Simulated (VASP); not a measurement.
A calculation with VASP 6.6.1 of CaCd (ASE script, structure from a CIF):

Contents of run.py:

```python
from ase.calculators.vasp import Vasp
from ase.dft.bandgap import bandgap
from ase.io import read

atoms = read('CaCd.cif', primitive_cell=True, subtrans_included=False)
calc = Vasp(
    directory='calc',
    xc='pbe',
    pp='PBE',
    setups='materialsproject',
    prec='Accurate',
    encut=520,
    ediff=1e-06,
    ismear=0,
    sigma=0.02,
    lreal=False,
    lasph=True,
    nelm=100,
    algo='Normal',
    isif=2,
    lwave=False,
    lcharg=True,
    lelf=True,
    lvhar=True,
    kpts=[7, 7, 7],
    gamma=True,
    nbands=18,
)
atoms.calc = calc

print('energy (eV):', atoms.get_potential_energy())
print('free energy (eV):', atoms.get_potential_energy(force_consistent=True))
print('forces (eV/A):')
print(atoms.get_forces())
print('stress (eV/A^3, Voigt):', atoms.get_stress())
print('Fermi level (eV):', calc.get_fermi_level())
gap, top, bottom = bandgap(calc)
print('band gap (eV):', gap, 'from (spin, k, band)', top, 'to', bottom)
```

Contents of CaCd.cif:

```cif
data_CaCd
_cell_length_a 3.80926031
_cell_length_b 3.80926031
_cell_length_c 3.80926031
_cell_angle_alpha 90.00000000
_cell_angle_beta 90.00000000
_cell_angle_gamma 90.00000000
_space_group_name_H-M_alt 'Pm-3m'
_space_group_name_Hall '-P 4 2 3'
_space_group_IT_number 221
loop_
_space_group_symop_operation_xyz
'x,y,z'
'-x,-y,-z'
'-y,x,z'
'y,-x,-z'
'-x,-y,z'
'x,y,-z'
'y,-x,z'
'-y,x,-z'
'x,-y,-z'
'-x,y,z'
'-y,-x,-z'
'y,x,z'
'-x,y,-z'
'x,-y,z'
'y,x,-z'
'-y,-x,z'
'z,x,y'
'-z,-x,-y'
'z,-y,x'
'-z,y,-x'
'z,-x,-y'
'-z,x,y'
'z,y,-x'
'-z,-y,x'
'-z,x,-y'
'z,-x,y'
'-z,-y,-x'
'z,y,x'
'-z,-x,y'
'z,x,-y'
'-z,y,x'
'z,-y,-x'
'y,z,x'
'-y,-z,-x'
'x,z,-y'
'-x,-z,y'
'-y,z,-x'
'y,-z,x'
'-x,z,y'
'x,-z,-y'
'-y,-z,x'
'y,z,-x'
'-x,-z,-y'
'x,z,y'
'y,-z,-x'
'-y,z,x'
'x,-z,y'
'-x,z,-y'
loop_
_atom_site_label
_atom_site_type_symbol
_atom_site_symmetry_multiplicity
_atom_site_Wyckoff_symbol
_atom_site_fract_x
_atom_site_fract_y
_atom_site_fract_z
_atom_site_occupancy
Cd1 Cd 1 b 0.5000000000 0.5000000000 0.5000000000 1
Ca1 Ca 1 a 0.0000000000 0.0000000000 0.0000000000 1
```

Potentials or basis: VASP PAW PBE potentials, release 64 (Cd, Ca_sv).

Command:

```console
$ python run.py
```

The cell comes from a database or a generator and needn't be the stable form of this composition.

Q: Write the same calculation in another form: native input, structure from a POSCAR.

A: As run:

Contents of INCAR:

```
SYSTEM = CaCd
PREC = Accurate
ENCUT = 520
EDIFF = 1E-6
ISMEAR = 0
SIGMA = 0.02
LREAL = .False.
LASPH = .True.
NELM = 100
ALGO = Normal
ISIF = 2
LWAVE = .False.
LCHARG = .False.
GGA = PE
NBANDS = 18
```

File KPOINTS:

```
regular mesh
0
Gamma
  7 7 7
  0 0 0
```

POSCAR

```
CaCd
1.0
    3.8092603100      0.0000000000      0.0000000000
    0.0000000000      3.8092603100      0.0000000000
    0.0000000000      0.0000000000      3.8092603100
Cd Ca
1 1
Cartesian
    1.9046301550      1.9046301550      1.9046301550
    0.0000000000      0.0000000000      0.0000000000
```

Potentials or basis: VASP PAW PBE potentials, release 64 (Cd, Ca_sv).

Launch:

```console
$ cat potpaw_PBE.64/Cd/POTCAR potpaw_PBE.64/Ca_sv/POTCAR > POTCAR
$ mpirun -np 1 vasp_std > vasp.out
```

Both were run:

|  | ASE script, structure from a CIF | native input, structure from a POSCAR |
| --- | --- | --- |
| Pressure | 1.1 GPa | 1.1 GPa |
| Band gap on the k mesh | none (metal or under the smearing width) | none (metal or under the smearing width) |

Keys that steer only the numerical path or the files written may differ.

Of two timed runs behind this (PBE single point; inputs of 2 atoms), the shorter took 18 s of wall time and the longer 22 s, on one MPI rank of Intel Xeon Platinum 8559C (Emerald Rapids). The hosts were shared with other jobs, which can slow a run.
